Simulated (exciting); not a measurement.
This exciting sodium run on HgS needs a look.

input.xml

```xml
<input>
  <title>HgS</title>
  <structure speciespath="./" tshift="false">
    <crystal scale="1.88972612463">
      <basevect>0.000000000000 2.925850000000 2.925850000000</basevect>
      <basevect>2.925850000000 0.000000000000 2.925850000000</basevect>
      <basevect>2.925850000000 2.925850000000 0.000000000000</basevect>
    </crystal>
    <species speciesfile="Hg.xml" rmt="2.3">
      <atom coord="0.000000000000 0.000000000000 0.000000000000"/>
    </species>
    <species speciesfile="S.xml" rmt="1.9">
      <atom coord="0.750000000000 0.750000000000 0.750000000000"/>
    </species>
  </structure>
  <groundstate do="fromscratch" ngridk="4 4 4" rgkmax="6.5" gmaxvr="14" lmaxapw="10" lmaxmat="10" lmaxvr="8" stype="Methfessel-Paxton 1" swidth="-0.00183747" nempty="10" ValenceRelativity="zora" epsengy="1e-05" epspot="1e-05" maxscl="50" outputlevel="high">
    <libxc exchange="XC_GGA_X_PBE" correlation="XC_GGA_C_PBE"/>
    <mgga exchange="XC_MGGA_X_R2SCAN" correlation="XC_MGGA_C_R2SCAN"/>
  </groundstate>
  <properties>
    <dos nwdos="200" winddos="-0.3 0.3" inttype="tetra" ngrdos="100" nsmdos="0" lmirep="true"/>
  </properties>
</input>
```

Potentials or basis: all-electron LAPW+lo, shipped species files, valence relativity zora.

Run with:

```bash
$ OMP_NUM_THREADS=1 exciting_smp
```

Output:

```text
Error(checkinput): <dir>/@swidth too small or negative :  -0.1837470000E-02
```

What happened, and what is wrong with the input?

The program refused the input. The input holds a flaw that was put in on purpose: negative smearing width (swidth = -0.00183747).

Time and hardware: the exciting run behind this (2 atoms in its input) lasted 0.01 s of wall time on one thread of Arm Neoverse V2. The host was shared with other jobs, which can slow a run.
